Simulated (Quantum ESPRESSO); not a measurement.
# BeNi in Quantum ESPRESSO: tuning k pools

BeNi:

```
CELL_PARAMETERS angstrom
2.58700 0.00000 0.00000
0.00000 2.58700 0.00000
0.00000 0.00000 2.58700
ATOMIC_POSITIONS crystal
Ni 0.50000 0.50000 0.50000
Be 0.00000 0.00000 0.00000
```

The cell comes from a database or a generator and needn't be the stable form of this composition.

```yaml
Program: Quantum ESPRESSO 7.5
Task: single point
Functional: PBE
Potentials_or_basis: PseudoDojo 0.4.1 SR PBE standard
Cutoff: 1333 eV
Density_cutoff: 5333 eV
k_mesh: 10 × 10 × 10
Occupations: methfessel-paxton, width 0.136 eV
Spin: collinear spin, ferromagnetic start
Starting_moments: "[1.0, 0.0] μB"
```

These are the settings of the first run; the series varies k pools, with any setting tied to it.

Hardware: 16 MPI ranks on Arm Neoverse N1.

| k pools | energy less the last converged row (meV/atom) | SCF cycles | wall time (s) |
| --- | --- | --- | --- |
| 1 | 0.00 | 13 | 14 |
| 2 | 0.00 | 13 | 9.4 |
| 4 | 0.00 | 12 | 7.7 |
| 8 | 0.00 | 12 | 7.1 |
| 16 | 0.00 | 13 | 7.3 |

Fastest here: 8 (7.1 s), level within noise with 4, 16; slowest of those that converged: 1 (14 s). These are single runs, one after another on one machine, so differences under about a fifth mean little.
